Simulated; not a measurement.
The calculation used an electronic-structure code, DFT PBE, scalar-relativistic, plane waves, PAW. All cells share a 420 eV cutoff and Γ-centred k meshes spaced at most about 0.3 Å⁻¹ (about 0.25 or finer for metals, 2π included). No spin polarisation.

Temperature and zero-point effects are left out.

Two forms of MgB2 were relaxed alike.

1.

```
Mg B
1.0
     0.00000    2.99364    2.99364
     2.99364    0.00000    2.99364
     2.99364    2.99364    0.00000
Mg B
2 4
Direct
  0.00000 0.00000 0.00000
  0.25000 0.25000 0.25000
  0.62500 0.12500 0.62500
  0.62500 0.62500 0.12500
  0.12500 0.62500 0.62500
  0.62500 0.62500 0.62500
```

2.

```
Mg B
1.0
     3.07525    0.00000    0.00000
    -1.53763    2.66325    0.00000
     0.00000    0.00000    3.52416
Mg B
1 2
Cartesian
  0.0000 0.0000 0.0000
  1.5376 0.8877 1.7621
  0.0000 1.7755 1.7621
```

Question: Which would you expect to be lower, and how large is the difference?

Answer: Cell 2 is lower, by 0.89 eV/atom. Cell 1 has the cubic Laves (C15) type, space group Fd-3m (No. 227), 8.9 Å³/atom and no gap on its mesh; cell 2 has the AlB2 type, space group P6/mmm (No. 191), 9.6 Å³/atom and no gap. Cell 2 holds B–B nets (shortest 1.78 Å); in cell 1 the shortest B–B distance is 2.12 Å, near bonding range too. The lower one is the more open, so pressure narrows the difference. In cell 1, Mg is surrounded by 12 B at 2.48 Å and 4 Mg at 2.59 Å; around B lie 6 B at 2.12 Å and 6 Mg at 2.48 Å. In cell 2, Mg has 12 B at 2.50 Å; B is surrounded by 3 B at 1.78 Å and 6 Mg at 2.50 Å. Origin: cell 1, invented; cell 2, reached from a cell as deposited in COD, among other starts.

Cells relaxed within their symmetry can be saddle points.
